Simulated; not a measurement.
## One atom moved along a line in In3Sb

The calculation used DFT PBEsol+D3(BJ), scalar-relativistic, plane waves, PAW. Settings: plane waves to 420 eV, k-mesh 10×10×10 (Γ-centred), Gaussian smearing 0.15 eV. No spin polarisation. Energies are free energies at this smearing, counted from the undisturbed cell; pressure is positive in compression.

Zero of the scan (relaxed at this level; it needn't be the usual structure):

```
In Sb
1.0
     4.64024    0.00000    0.00000
     0.00000    4.64024    0.00000
     0.00000    0.00000    4.64024
In Sb
3 1
Direct
  0.50000 0.50000 0.00000
  0.50000 0.00000 0.50000
  0.00000 0.50000 0.50000
  0.00000 0.00000 0.00000
```

Atom 4 (Sb) is moved by x along the Cartesian unit vector (0.707, 0.707, 0.000); the cell and all other atoms stay fixed. The cell is metallic on the mesh throughout.

Question: Over the sampled range (-0.4500 to 0.3375), is the undisturbed cell the lowest point?

Answer: Yes, every other sampled point lies higher.

The scan:

| x (Å) | ΔE (meV/cell) |
| --- | --- |
| -0.4500 | 178.1 |
| -0.2250 | 34.1 |
| 0.0000 | 0.0 |
| 0.3375 | 86.1 |

Cost: 4 runs of about 2.2 core-minutes in all, on Intel Xeon Platinum 8488C (Sapphire Rapids) (shared hosts).